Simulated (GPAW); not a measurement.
# Au in GPAW: the effect of dispersion

Au:

```
CELL_PARAMETERS angstrom
0.00000 2.03500 2.03500
2.03500 0.00000 2.03500
2.03500 2.03500 0.00000
ATOMIC_POSITIONS crystal
Au 0.00000 0.00000 0.00000
```

Alike in all runs:

| Property | Result |
| --- | --- |
| Program | GPAW 26.7.0 |
| Task | relaxation of cell and atoms |
| Functional | PBEsol |
| Potentials or basis | PAW data sets generated in the run's folder for this functional |
| Cutoff | 600 eV |
| Basis | pw |
| k mesh | 11 × 11 × 11 |
| Occupations | fermi-dirac, width 0.05 eV |
| Spin | no spin polarisation |

Each run relaxes the cell or the atoms first.

**Question.** One run gave: relaxed volume 17.28 Å³/atom. Which dispersion did it use?
A. D4
B. D3
C. none
D. D3(BJ)-ATM
E. D3(BJ)

**Answer.** C.

```tsv
dispersion	relaxed volume (Å³/atom)
none	17.28
D3	16.81
D3(BJ)	16.72
D3(BJ)-ATM	16.85
D4	16.94
```

Caveats: with this Au data set, volumes or pressures lay over 1.5 % or 2 GPa off other programs in two to four cells of ten; the real-space grid changes only in steps as the cell moves; pairwise dispersion overbinds metals, which lowers pressure and volume (some runs); the relaxation stopped at its first step, so nothing moved (some runs).

Run times: 5 timed runs behind this took 12 to 26 s of wall time each (median 20 s), on one thread of Arm Neoverse V2. For example: PBEsol+D3 cell relaxation, 18 s; PBEsol+D4 cell relaxation, 20 s; PBEsol+D3(BJ) cell relaxation, 25 s; PBEsol cell relaxation, 26 s. The times give a sense of scale, and aren't a controlled comparison. The hosts were shared, so the times are rough.
